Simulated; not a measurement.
¹⁷O NMR of the central transition in Li2Ti3O7

Cell: a Materials Project structure (computed, not necessarily an observed phase), taken as it stands.

Space group P2_1/m (No. 11); a = 7.8463, b = 3.7950, c = 9.3304 Å, β = 99.26°.

| site | Wyckoff | site symmetry | x | y | z |
| --- | --- | --- | --- | --- | --- |
| Li1 | 2e | m | 0.3018 | 0.7500 | 0.4148 |
| Li2 | 2e | m | 0.5093 | 0.7500 | 0.8567 |
| Ti5 | 2e | m | 0.1574 | 0.2500 | 0.9758 |
| Ti6 | 2e | m | 0.0437 | 0.2500 | 0.2781 |
| Ti7 | 2e | m | 0.2747 | 0.2500 | 0.6690 |
| O11 | 2e | m | 0.0905 | 0.7500 | 0.9482 |
| O12 | 2e | m | 0.9924 | 0.7500 | 0.2498 |
| O13 | 2e | m | 0.1810 | 0.2500 | 0.4524 |
| O14 | 2e | m | 0.2084 | 0.7500 | 0.6740 |
| O15 | 2e | m | 0.3564 | 0.2500 | 0.8991 |
| O16 | 2e | m | 0.2398 | 0.2500 | 0.1706 |
| O17 | 2e | m | 0.4890 | 0.2500 | 0.6528 |

One atom of each set is listed.

Level of theory: DFT, PBE, plane waves and PAW, scalar-relativistic, 420 eV cutoff, Γ-centred 3×6×3 k-points, Fermi–Dirac smearing 0.02 eV.

¹⁷O has I = 5/2 and Q = -25.58 mb (Pyykkö 2018); at 23.5 T its Larmor frequency is ν₀ = 135.7 MHz. Only the quadrupole interaction is simulated: positions count from each site's isotropic chemical shift, and J coupling is left out, as are shift anisotropy and dipolar coupling, which fast spinning averages.

Task: Give C_Q, η, the quadrupolar product P_Q = |C_Q|(1 + η²/3)^½, the second-order isotropic shift and the breadth of the pattern (fast magic-angle spinning) for each O site.

Result: 

| site | first shell | C_Q (MHz) | η | P_Q (MHz) | δ_QIS (ppm) | breadth (kHz) |
| --- | --- | --- | --- | --- | --- | --- |
| O11 | 4 Ti at 1.97–2.20 Å | -1.48 | 0.29 | 1.50 | -0.731 | 0.227 |
| O12 | 4 Ti at 1.95–2.34 Å; also 1 Li at 2.66 Å | -0.909 | 0.41 | 0.935 | -0.285 | 0.0895 |
| O13 | 2 Ti at 1.80–2.04 Å, 2 Li at 2.17 Å | 1.09 | 0.35 | 1.12 | -0.406 | 0.127 |
| O14 | 3 Ti at 1.97–2.10 Å; also 2 Li at 2.64–2.68 Å | 0.969 | 0.57 | 1.02 | -0.339 | 0.107 |
| O15 | 2 Ti at 1.82–2.14 Å, 3 Li at 2.31–2.35 Å | 1.69 | 0.77 | 1.84 | -1.11 | 0.342 |
| O16 | 2 Ti at 1.83–1.97 Å, 1 Li at 2.02 Å; also 2 Li at 2.95 Å | 1.17 | 0.72 | 1.26 | -0.521 | 0.162 |
| O17 | 1 Ti at 1.71 Å, 1 Li at 1.85 Å, angle 165°; also 2 Li at 2.67 Å | 1.52 | 0.34 | 1.55 | -0.787 | 0.246 |

δ_QIS = −(ν_Q²/30ν₀²)[I(I+1) − 3/4](1 + η²/3) × 10⁶ ppm with ν_Q = 3|C_Q|/[2I(2I−1)]; it falls as 1/B₀² in ppm, and the breadth as 1/B₀ in kHz.

At O14 V_zz stands upright on the plane through its three neighbours (within 12°). At O17 V_zz points along the shorter of its two bonds, to Ti (within 10°).

The largest force is 0.6 eV/Å, so the atoms aren't at the calculated equilibrium and relaxing them would move these values.

Hardware: 1 thread of Arm Neoverse V1 (aarch64; 8 cores open to the job, memory cap 2.5 GiB, no GPU), a shared host with a load of 0.7 a core. Wall time 76 s, CPU time 76 s, peak memory 0.8 GiB.
